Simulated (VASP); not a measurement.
# GaSe (P6_3/mmc) in VASP: equation of state, part 2 of 2

VASP 6.6.1. Earlier steps stand in the parts before.

## 3. Equation of state, PBE, 23.17 Å³/atom (volume scaled by 0.96)

Contents of INCAR:

```
SYSTEM = GaSe
  PREC = Accurate
  ENCUT = 520
  EDIFF = 1E-7
  ISMEAR = -1
  SIGMA = 0.05
  LREAL = .FALSE.
  LASPH = .TRUE.
  NELM = 100
  ALGO = Normal
  ISIF = 2
  LWAVE = .FALSE.
  LCHARG = .FALSE.
  GGA = PE
  NBANDS = 48
```

Contents of KPOINTS:

```
regular mesh
0
G
  8 8 2
  0 0 0
```

Contents of POSCAR:

```
GaSe
1.0
    3.6914262329      0.0000000000      0.0000000000
   -1.8457131164      3.1968688939      0.0000000000
    0.0000000000      0.0000000000     15.7038520045
Se Ga
4 4
Direct
    0.6666666667      0.3333333333      0.4000000000
    0.3333333333      0.6666666667      0.9000000000
    0.6666666667      0.3333333333      0.1000000000
    0.3333333333      0.6666666667      0.6000000000
    0.6666666667      0.3333333333      0.8230000000
    0.3333333333      0.6666666667      0.3230000000
    0.6666666667      0.3333333333      0.6770000000
    0.3333333333      0.6666666667      0.1770000000
```

Potentials or basis: VASP PAW PBE potentials, release 64 (Se, Ga_d).

Launch:

```console
> cat potpaw_PBE.64/Se/POTCAR potpaw_PBE.64/Ga_d/POTCAR > POTCAR
> mpirun -np 1 vasp_std > vasp.out
```

OUTCAR:

```text
SYSTEM = GaSe
   PREC = Accurate
   ENCUT = 520
   EDIFF = 1E-7
   ISMEAR = -1
   LREAL = .FALSE.
   LASPH = .TRUE.
   NELM = 100
   ISIF = 2
   GGA = PE

 Found     20 irreducible k-points:

 Following reciprocal coordinates:
            Coordinates               Weight
  0.000000  0.000000  0.000000      1.000000
  0.125000  0.000000  0.000000      6.000000
  0.250000  0.000000  0.000000      6.000000
  0.375000  0.000000  0.000000      6.000000
  0.500000  0.000000  0.000000      3.000000
[... 389 lines left out ...]
  Total        5.8150457      5.8150457      9.5262937      0.0000000      0.0000000      0.0000000
  in kB       50.2734281     50.2734281     82.3586717      0.0000000      0.0000000      0.0000000
  external PRESSURE =      60.9685093 kB  Pullay stress =       0.0000000 kB

 VOLUME and BASIS-vectors are now :
 -----------------------------------------------------------------------------
  energy-cutoff  :      520.00
  volume of cell :      185.32
      direct lattice vectors                 reciprocal lattice vectors
     3.691426233  0.000000000  0.000000000     0.270898004  0.156403036  0.000000000
    -1.845713116  3.196868894  0.000000000     0.000000000  0.312806072  0.000000000
     0.000000000  0.000000000 15.703852004     0.000000000  0.000000000  0.063678644

 POSITION                                       TOTAL-FORCE (eV/Angst)
 -----------------------------------------------------------------------------------
      1.84571      1.06562      6.28154        -0.000000      0.000000      0.086149
     -0.00000      2.13125     14.13347        -0.000000     -0.000000      0.086149
      1.84571      1.06562      1.57039        -0.000000      0.000000     -0.086149
     -0.00000      2.13125      9.42231        -0.000000     -0.000000     -0.086149
      1.84571      1.06562     12.92427         0.000000      0.000000      1.228520
     -0.00000      2.13125      5.07234        -0.000000     -0.000000      1.228520
      1.84571      1.06562     10.63151         0.000000      0.000000     -1.228520
     -0.00000      2.13125      2.77958         0.000000     -0.000000     -1.228520
 -----------------------------------------------------------------------------------
    total drift:                                0.000000     -0.000000      0.000000

  FREE ENERGIE OF THE ION-ELECTRON SYSTEM (eV)
  ---------------------------------------------------
  free  energy   TOTEN  =       -29.8327668164 eV

  energy  without entropy=      -29.8327665203  energy(sigma->0) =      -29.83276667
```

OSZICAR:

```text
N       E                     dE             d eps       ncg     rms          rms(c)
DAV:   1     0.750273094649E+03    0.75027E+03   -0.34327E+04  2080   0.226E+03
DAV:   2     0.102066461234E+03   -0.64821E+03   -0.61932E+03  2016   0.639E+02
DAV:   3    -0.214783441269E+02   -0.12354E+03   -0.11923E+03  2296   0.182E+02
DAV:   4    -0.300407478014E+02   -0.85624E+01   -0.84759E+01  2328   0.503E+01
DAV:   5    -0.303240849797E+02   -0.28334E+00   -0.28312E+00  2232   0.909E+00    0.794E+00
DAV:   6    -0.299078782460E+02    0.41621E+00   -0.63759E-01  2760   0.120E+01    0.477E+00
DAV:   7    -0.298275004792E+02    0.80378E-01   -0.66959E-01  2056   0.402E+00    0.697E-01
DAV:   8    -0.298313133809E+02   -0.38129E-02   -0.10330E-01  2216   0.294E+00    0.459E-01
DAV:   9    -0.298326543524E+02   -0.13410E-02   -0.12566E-02  2248   0.960E-01    0.152E-01
DAV:  10    -0.298325315140E+02    0.12284E-03   -0.24223E-03  2240   0.321E-01    0.655E-02
DAV:  11    -0.298327359882E+02   -0.20447E-03   -0.62144E-04  2168   0.131E-01    0.309E-02
DAV:  12    -0.298327631089E+02   -0.27121E-04   -0.73392E-05  2224   0.669E-02    0.256E-02
DAV:  13    -0.298327668258E+02   -0.37169E-05   -0.17773E-05  2376   0.246E-02    0.418E-03
DAV:  14    -0.298327665177E+02    0.30812E-06   -0.43004E-06  2256   0.225E-02    0.205E-03
DAV:  15    -0.298327667200E+02   -0.20231E-06   -0.69195E-07  2296   0.575E-03    0.835E-04
DAV:  16    -0.298327668164E+02   -0.96390E-07   -0.30016E-07  1752   0.330E-03
   1 F= -.29832767E+02 E0= -.29832767E+02  d E =-.296065E-06
```

Run time: 6.8 min. Hardware: 1 thread of Intel Xeon Platinum 8375C at 2.90GHz (Ice Lake), shared host; peak memory 0.38 GiB.

Results:

```yaml
Free_energy: -29.8328 eV
Pressure: 6.1 GPa
Largest_force: 1.229 eV/Å
Band_gap_on_the_k_mesh: 1.24 eV, indirect (least direct gap 1.39 eV)
```

Caveat: this functional lacks dispersion, which binds the layers, so the pressure and a relaxed spacing across them are unreliable; forces of over 1 eV/Å show positions far from the minimum, so gaps and moduli don't describe the material at rest.

## 4. Equation of state, PBE, 23.65 Å³/atom (volume scaled by 0.98)

Contents of INCAR:

```
ALGO = Normal
EDIFF = 1E-7
ENCUT = 520
GGA = PE
ISIF = 2
ISMEAR = -1
LASPH = T
LCHARG = F
LREAL = F
LWAVE = F
NBANDS = 48
NELM = 80
PREC = Accurate
SIGMA = 0.05
```

Contents of KPOINTS:

```
k-points
0
Gamma
  8 8 2
```

POSCAR, as its differences from that of step 3:

```diff
@@ -2,5 +2,5 @@
 1.0
-    3.6914262329      0.0000000000      0.0000000000
-   -1.8457131164      3.1968688939      0.0000000000
-    0.0000000000      0.0000000000     15.7038520045
+    3.7168851493      0.0000000000      0.0000000000
+   -1.8584425747      3.2189169623      0.0000000000
+    0.0000000000      0.0000000000     15.8121578546
 Se Ga
```

Launch:

```console
> cat potpaw_PBE.64/Se/POTCAR potpaw_PBE.64/Ga_d/POTCAR > POTCAR
> mpirun -np 1 vasp_std > vasp.out
```

It took 8.4 min on 1 thread of Intel Xeon Platinum 8375C at 2.90GHz (Ice Lake), shared host; peak memory 0.38 GiB.

It converged, with:

```
Free energy            : -29.9606 eV
Pressure               : 4.5 GPa
Largest force          : 1.228 eV/Å
Band gap on the k mesh : 1.26 eV, indirect (least direct gap 1.29 eV)
```

Caveat: this functional lacks dispersion, which binds the layers, so the pressure and a relaxed spacing across them are unreliable; forces of over 1 eV/Å show positions far from the minimum, so gaps and moduli don't describe the material at rest.

## 5. Equation of state, PBE, 24.61 Å³/atom (volume scaled by 1.02)

Contents of INCAR:

```
SYSTEM = GaSe
  ALGO = Normal
  EDIFF = 1E-7
  ENCUT = 520
  GGA = PE
  ISIF = 2
  ISMEAR = -1
  LASPH = .True.
  LCHARG = .False.
  LREAL = .False.
  LWAVE = .False.
  NBANDS = 48
  NELM = 100
  PREC = Accurate
  SIGMA = 0.05
```

Contents of KPOINTS:

```
k-points
0
Gamma
  8 8 2
  0 0 0
```

POSCAR, as its differences from that of step 4:

```diff
@@ -2,5 +2,5 @@
 1.0
-    3.7168851493      0.0000000000      0.0000000000
-   -1.8584425747      3.2189169623      0.0000000000
-    0.0000000000      0.0000000000     15.8121578546
+    3.7667821792      0.0000000000      0.0000000000
+   -1.8833910896      3.2621290577      0.0000000000
+    0.0000000000      0.0000000000     16.0244269135
 Se Ga
```

Launch:

```console
> cat potpaw_PBE.64/Se/POTCAR potpaw_PBE.64/Ga_d/POTCAR > POTCAR
> mpirun -np 1 vasp_std > vasp.out
```

Run time: 5.5 min. Hardware: 1 thread of Intel Xeon Platinum 8375C at 2.90GHz (Ice Lake), shared host; peak memory 0.38 GiB.

Results (log left out):

```
Free energy            : -30.1122 eV
Pressure               : 1.9 GPa
Largest force          : 1.228 eV/Å
Band gap on the k mesh : 1.12 eV, direct
```

Caveat: this functional lacks dispersion, which binds the layers, so the pressure and a relaxed spacing across them are unreliable; forces of over 1 eV/Å show positions far from the minimum, so gaps and moduli don't describe the material at rest.

## 6. Equation of state, PBE, 25.10 Å³/atom (volume scaled by 1.04)

Contents of INCAR:

```
SYSTEM = GaSe
  ALGO = Normal
  EDIFF = 1E-7
  ENCUT = 520
  GGA = PE
  ISIF = 2
  ISMEAR = -1
  LASPH = .TRUE.
  LCHARG = .FALSE.
  LREAL = .FALSE.
  LWAVE = .FALSE.
  NBANDS = 48
  NELM = 60
  PREC = Accurate
  SIGMA = 0.05
```

Contents of KPOINTS:

```
k-points
0
G
  8 8 2
  0 0 0
```

POSCAR, as its differences from that of step 5:

```diff
@@ -2,5 +2,5 @@
 1.0
-    3.7667821792      0.0000000000      0.0000000000
-   -1.8833910896      3.2621290577      0.0000000000
-    0.0000000000      0.0000000000     16.0244269135
+    3.7912424891      0.0000000000      0.0000000000
+   -1.8956212445      3.2833123075      0.0000000000
+    0.0000000000      0.0000000000     16.1284845494
 Se Ga
```

Potentials or basis: VASP PAW PBE potentials, release 64 (Se, Ga_d).

Launch:

```console
> cat potpaw_PBE.64/Se/POTCAR potpaw_PBE.64/Ga_d/POTCAR > POTCAR
> mpirun -np 1 vasp_std > vasp.out
```

Wall time 8.5 min (1 thread of Intel Xeon Platinum 8375C at 2.90GHz (Ice Lake), shared host); peak memory 0.37 GiB.

Results (log left out):

- Free energy: -30.1428 eV
- Pressure: 0.7 GPa
- Largest force: 1.228 eV/Å
- Band gap on the k mesh: 1.04 eV, direct

Caveat: this functional lacks dispersion, which binds the layers, so the pressure and a relaxed spacing across them are unreliable; forces of over 1 eV/Å show positions far from the minimum, so gaps and moduli don't describe the material at rest.

## 7. Equation of state, PBE, 25.58 Å³/atom (volume scaled by 1.06)

Contents of INCAR:

```
PREC = Accurate
ENCUT = 520
EDIFF = 1E-7
ISMEAR = -1
SIGMA = 0.05
LREAL = F
LASPH = T
NELM = 100
ALGO = Normal
ISIF = 2
LWAVE = F
LCHARG = F
GGA = PE
NBANDS = 48
```

Contents of KPOINTS:

```
regular mesh
0
Gamma
  8 8 2
```

POSCAR, as its differences from that of step 6:

```diff
@@ -2,5 +2,5 @@
 1.0
-    3.7912424891      0.0000000000      0.0000000000
-   -1.8956212445      3.2833123075      0.0000000000
-    0.0000000000      0.0000000000     16.1284845494
+    3.8153911815      0.0000000000      0.0000000000
+   -1.9076955908      3.3042256886      0.0000000000
+    0.0000000000      0.0000000000     16.2312165201
 Se Ga
```

Launch:

```console
> cat potpaw_PBE.64/Se/POTCAR potpaw_PBE.64/Ga_d/POTCAR > POTCAR
> mpirun -np 1 vasp_std > vasp.out
```

Wall time 6 min (1 thread of Intel Xeon Platinum 8375C at 2.90GHz (Ice Lake), shared host); peak memory 0.38 GiB.

It converged, with:

```
Free energy            : -30.1474 eV
Pressure               : -0.3 GPa
Largest force          : 1.228 eV/Å
Band gap on the k mesh : 0.96 eV, direct
```

Caveat: this functional lacks dispersion, which binds the layers, so the pressure and a relaxed spacing across them are unreliable; forces of over 1 eV/Å show positions far from the minimum, so gaps and moduli don't describe the material at rest.

## 8. Equation of state, PBE

Potentials or basis: VASP PAW PBE potentials, release 64 (Se, Ga_d).

No new run: the results of the series are fitted here.

What came out:

| Item | Value |
| --- | --- |
| Equilibrium volume | 25.42 Å³/atom |
| Bulk modulus at fixed shape and positions | 53 GPa |
| Pressure derivative of the bulk modulus | 4.5 |

Energy against volume, from the lowest point:
```csv
volume (Å³/atom),energy (meV/atom)
22.683,60.29
23.165,39.33
23.648,23.35
24.130,11.86
24.613,4.40
25.096,0.57
25.578,0.00
```

Caveat: the cell was scaled at fixed shape and fractional positions, which overstates the stiffness of a crystal with free parameters, most of all of layers and chains; this functional lacks dispersion, which binds the layers, so the pressure and a relaxed spacing across them are unreliable.
